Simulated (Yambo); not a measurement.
AlAs in Yambo: convergence with bands in self energy

AlAs:

```
CELL_PARAMETERS angstrom
0.00000 2.83040 2.83040
2.83040 0.00000 2.83040
2.83040 2.83040 0.00000
ATOMIC_POSITIONS crystal
As 0.75000 0.75000 0.75000
Al 0.00000 0.00000 0.00000
```

| Quantity | Value |
| --- | --- |
| Program | Yambo 5.3.0 |
| Task | G0W0 quasiparticle levels |
| Functional | PBEsol |
| Potentials or basis | PseudoDojo 0.4.1 SR PBEsol standard |
| Cutoff | 1143 eV |
| Density cutoff | 4572 eV |
| k mesh | 6 × 6 × 6 |
| Occupations | fixed |
| Spin | no spin polarisation |
| k mesh of the self-consistent run | 8 × 8 × 8 |
| Random integration of the Coulomb term | yes |
| Direction of the field or of q to 0 | x + y + z |
| Broadening | 0.1 eV |
| States corrected | Γ and the k points of the band edges |
| Frequency dependence of W | plasmon pole |
| Terminator of the band sum in the self-energy | none |
| Quasiparticle equation | linearised (Newton) |
| Imaginary frequency of the plasmon-pole fit | 27.2114 eV |
| Bands in the response | 159 |
| Bands in the self-energy | 29 |
| Cutoff of the response matrix | 6 Ry |
| Cutoff of exchange and Vxc | 84 Ry |
| Bands corrected (first, last) | [8, 10] |

These are the settings of the first run; the series varies bands in self energy, with any setting tied to it.

```tsv
bands in self energy	quasiparticle gap at the points computed (eV)
29	2.225
49	2.328
89	2.387
159	2.405
```

Against the tightest run, the quasiparticle gap at the points computed stays within 0.05 eV from 89 on. The tightest run that finished is the yardstick and may itself not be fully converged.

Caveat, for the tightest run too: the potentials hold a filled d shell without the s and p states of that shell, which can shift GW gaps by tenths of an eV, either way; this version prints the column dSc/dw multiplied by 27.2.

Run times: 4 timed runs behind this (inputs of 2 atoms) needed 24 to 90 s of wall time each, on one thread of Arm Neoverse V2. The hosts were shared with other jobs. The ground-state runs before Yambo's aren't counted.
